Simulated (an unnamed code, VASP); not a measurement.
## Cu2O (Cuprite): VASP beside the unnamed code

INCAR

```
  ALGO = Normal
  EDIFF = 1E-6
  ENCUT = 520
  GGA = PE
  ISIF = 2
  ISMEAR = -1
  LASPH = T
  LCHARG = F
  LMAXMIX = 4
  LREAL = F
  LWAVE = F
  NBANDS = 37
  NELM = 80
  PREC = Accurate
  SIGMA = 0.05
```

File KPOINTS:

```
k-points
0
Gamma
  6 6 6
```

The input POSCAR:

```
Cu2O
1.0
    4.2600000000      0.0000000000      0.0000000000
    0.0000000000      4.2600000000      0.0000000000
    0.0000000000      0.0000000000      4.2600000000
Cu O
4 2
Direct
    0.7500000000      0.2500000000      0.7500000000
    0.7500000000      0.7500000000      0.2500000000
    0.2500000000      0.7500000000      0.7500000000
    0.2500000000      0.2500000000      0.2500000000
    0.5000000000      0.5000000000      0.5000000000
    0.0000000000      0.0000000000      0.0000000000
```

The input KPOINTS_OPT:

```
path GXMGRX,MR
10
line-mode
reciprocal
 0.0000000000  0.0000000000  0.0000000000  G
 0.0000000000  0.5000000000  0.0000000000  X

 0.0000000000  0.5000000000  0.0000000000  X
 0.5000000000  0.5000000000  0.0000000000  M

 0.5000000000  0.5000000000  0.0000000000  M
 0.0000000000  0.0000000000  0.0000000000  G

 0.0000000000  0.0000000000  0.0000000000  G
 0.5000000000  0.5000000000  0.5000000000  R

 0.5000000000  0.5000000000  0.5000000000  R
 0.0000000000  0.5000000000  0.0000000000  X

 0.5000000000  0.5000000000  0.0000000000  M
 0.5000000000  0.5000000000  0.5000000000  R
```

input.yaml

```yaml
crystal:
  lattice:
    - [4.26, 0.0, 0.0]
    - [0.0, 4.26, 0.0]
    - [0.0, 0.0, 4.26]
  atoms:
    - { symbol: Cu, position: [0.75, 0.25, 0.75] }
    - { symbol: Cu, position: [0.75, 0.75, 0.25] }
    - { symbol: Cu, position: [0.25, 0.75, 0.75] }
    - { symbol: Cu, position: [0.25, 0.25, 0.25] }
    - { symbol: O, position: [0.5, 0.5, 0.5] }
    - { symbol: O, position: [0.0, 0.0, 0.0] }
hamiltonian:
  xc: pbe
  pseudopotentials: { kind: paw }
kpoints:
  mp_grid: { grid: [6, 6, 6] }
  band_path:
    path:
      - [[0.0, 0.0, 0.0], [0.0, 0.5, 0.0], [0.5, 0.5, 0.0], [0.0, 0.0, 0.0], [0.5, 0.5, 0.5], [0.0, 0.5, 0.0]]
      - [[0.5, 0.5, 0.0], [0.5, 0.5, 0.5]]
    npoints: 14
scf:
  occupations: { method: fermi_dirac, width: 0.05 }
  n_extra_bands: 15
output:
  forces: true
  stress: true
  eigenvalues: true
  fatbands: false
  write_density: true
  write_potential: true
  elf: true
  volumetric_format: npy
```

Alike in both runs: task band structure; functional PBE; k mesh 6 × 6 × 6; occupations fermi-dirac, width 0.05 eV; no spin polarisation.

```csv
,VASP,unnamed code
version,VASP 6.6.1,unnamed code
potentials or method,"VASP PAW PBE potentials, release 54 (Cu, O)",unnamed-code PAW
plane-wave cutoff (eV),520,420
valence electrons in the cell,56,88
```

The unnamed code gave:

| Quantity | Value |
| --- | --- |
| gap on the k mesh at the Fermi level (eV) | 0.53 |
| least direct gap on the mesh (eV) | 0.53 |
| gap along the band path (eV) | 0.53 |
| pressure (GPa) | 3.2 |

Task: Estimate VASP's values.

Result: gap on the k mesh at the Fermi level (eV): 0.54; least direct gap on the mesh (eV): 0.54; gap along the band path (eV): 0.54; pressure (GPa): 4.0.

The two sets of potentials don't hold the same shells in valence.

Caveats: the pressure holds a Pulay correction of +0.4 GPa for the finite cutoff (unnamed code). PBE gaps usually lie below the measured ones, often by a third to a half.

How long it took:

|  | VASP | unnamed code |
| --- | --- | --- |
| wall time | not given | 14 s |
| run on | 1 core | 2 threads |
| processor | Intel Xeon Platinum 8559C (Emerald Rapids) | Intel Xeon at 2.5 GHz (Skylake/Cascade Lake) |
| launch command | `mpirun -np 1 vasp_std > vasp.out` | `dft run input.yaml --threads 2 --pin off --max-ram 5632MiB --backend cpu --events-out ev --progress --plain --runs-dir out` |

Each run was timed once on a host shared with other jobs, which can slow it. A run may also have computed things that aren't shown. The unnamed code was a development build.
